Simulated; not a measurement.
Trial inputs on K$_{2}$PdC$_{2}$

The reference input for the program (plane-wave DFT with PAW):

```yaml
crystal:
  lattice:
    - [5.1181840614, 0.0, 0.0]
    - [-2.5590920307, 4.4324774185, 0.0]
    - [0.0, 0.0, 5.25813718]
  atoms:
    - { symbol: K, position: [0.66666667, 0.33333333, 0.72019821] }
    - { symbol: K, position: [0.33333333, 0.66666667, 0.27980179] }
    - { symbol: Pd, position: [0.0, 0.0, 0.0] }
    - { symbol: C, position: [0.0, 0.0, 0.62019678] }
    - { symbol: C, position: [0.0, 0.0, 0.37980322] }
basis:
  ecutwfc: 420
kpoints:
  mp_grid: { grid: [3, 3, 4] }
hamiltonian:
  xc: pbe
scf:
  occupations: { method: gaussian, width: 0.1 }
output:
  forces: true
  stress: true
  eigenvalues: true
```

Command:

```bash
dft run input.yaml --threads 1 --pin off --max-ram 1331MiB --backend cpu --events-out ev --progress --plain --runs-dir out
```

The run converges in 6 SCF iterations on 10 irreducible k-points: pressure 1.18 GPa, largest force 0.205 eV/Å, gap on the sampled k-points 1.74 eV.

The inputs are trials, many of them unsound on purpose. Their numbers show the effect of the settings and aren't properties of the material. Each trial's input is given as a difference from the reference's; energies are extrapolated to zero smearing where there is one, and pressure is positive in compression.

Trial 1:

```diff
 kpoints:
-  mp_grid: { grid: [3, 3, 4] }
+  mp_grid: { grid: [3, 3, 1] }
 hamiltonian:
-  xc: pbe
+  xc: pbesol
 scf:
+  mixing: { beta: 0.65 }
+  max_iter: 56
```

The run converges in 8 SCF iterations on 3 irreducible k-points: pressure -3.44 GPa, largest force 4.520 eV/Å, gap on the sampled k-points 3.40 eV.

Trial 2 (volume scaled):

```diff
 crystal:
   lattice:
-    - [5.1181840614, 0.0, 0.0]
-    - [-2.5590920307, 4.4324774185, 0.0]
-    - [0.0, 0.0, 5.25813718]
+    - [5.3310003929, 0.0, 0.0]
+    - [-2.6655001965, 4.6167817679, 0.0]
+    - [0.0, 0.0, 5.4767728234]
 scf:
+  lower_state_search: "off"
+  mixing: { beta: 0.28, ndim: 4 }
+  convergence: { dr2_threshold: "1e-12 eV" }
+  max_iter: 95
```

The run converges in 12 SCF iterations on 10 irreducible k-points: energy 35.2 meV per atom above the reference, pressure -4.21 GPa, largest force 2.134 eV/Å, gap on the sampled k-points 1.69 eV.

Trial 3:

```diff
 hamiltonian:
-  xc: pbe
+  xc: blyp
 scf:
+  max_iter: 300
+accuracy: high
```

The run converges in 9 SCF iterations on 10 irreducible k-points: pressure 2.55 GPa, largest force 0.408 eV/Å, gap on the sampled k-points 1.78 eV. Forces of BLYP on these PAW sets can be off by 10 %.

Trial 4:

```diff
 crystal:
   atoms:
-    - { symbol: Pd, position: [0.0, 0.0, 0.0] }
+    - { symbol: Pd, position: [0.0, 0.0, 0.0], spin: -2.0 }
 basis:
-  ecutwfc: 420
+  ecutwfc: 30
 kpoints:
-  mp_grid: { grid: [3, 3, 4] }
+  mp_grid: { kspacing: 0.84 }
+  band_path: { path: [VBM, CBM], npoints: 5 }
 hamiltonian:
+  dispersion: d3bjatm
 scf:
-  occupations: { method: gaussian, width: 0.1 }
+  occupations: { method: gaussian, width: 0.21 }
+  lower_state_search: "off"
+  n_extra_bands: 2
+  mixing: { algorithm: anderson, ndim: 1, beta: 0.02, preconditioner: none }
+  initial_density: { chi_scale: 0, normalization: atom }
+  max_iter: 82
 output:
+  populations: true
+magnetization:
+  spin_polarized: true
```

The run converges in 65 SCF iterations on 4 irreducible k-points: pressure -1170 GPa (unreliable at so low a cutoff), largest force 7.745 eV/Å (unreliable too), no gap, cell moment 0.00 μB. It warns that the cutoff lies under the recommended one, 420 eV for these potentials; that the bands leave little room for a larger moment; that the starting moments were lost.

Wall time of the runs with 5 atoms in the input: PBEsol single point, 2.7 s; PBE single point (2 runs), 4.4 to 6.2 s each; BLYP single point, 5.6 s; PBE+D3(BJ)+ATM single point, 9.6 s. They ran on one thread (processor not recorded). Each time covers all that its run computed. The program was a development build.
